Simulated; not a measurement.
## Two states of GdAg₂

```yaml
crystal:
  lattice:
    - [0.00000, 0.00000, 9.33155]
    - [-3.73482, 3.73482, 0.00000]
    - [1.86741, 1.86741, -4.66578]
  atoms:
    - { symbol: Ag, position: [0.32700, 0.00000, 0.00000] }
    - { symbol: Ag, position: [0.82700, 0.50000, 0.00000] }
    - { symbol: Ag, position: [0.17300, 0.50000, 0.00000] }
    - { symbol: Ag, position: [0.67300, 0.00000, 0.00000] }
    - { symbol: Gd, position: [0.00000, 0.00000, 0.00000] }
    - { symbol: Gd, position: [0.50000, 0.50000, 0.00000] }
```

Method: PBE, with U = 5.02 eV and J = 0.9 eV on Gd f (all-electron-ortho-atomic projectors); PAW, plane waves to 420 eV, 4×4×8 Γ-centred mesh, cold occupations (width 0.0118 eV), atoms fixed.

State A: Gd5 up, Gd6 up (collinear spin). State B: Gd5 up, Gd6 down (collinear spin).

**Question.** Which state is lower, and how do they differ?

**Answer.** State B is lower by 1.6 meV an atom at zero smearing. So small a gap isn't resolved on this mesh where a state is a metal.

```csv
state,free energy (meV/atom),largest moment in a small sphere (μB),net moment (μB/cell),gap on mesh (eV),pressure (GPa),largest force (eV/Å)
A,1.6,7.11,14.59,metal,2.1,0.02
B,0.0,7.11,0.00,metal,2.2,0.07
```

Origin: a database entry at a rescaled volume. Caveats: the k mesh is coarse if the cell is a metal.

Cost: of two timed runs behind this (inputs of 6 atoms), the shorter took 4.2 min of wall time and the longer 7.3 min, on one thread (processor not recorded). The program was a development build.
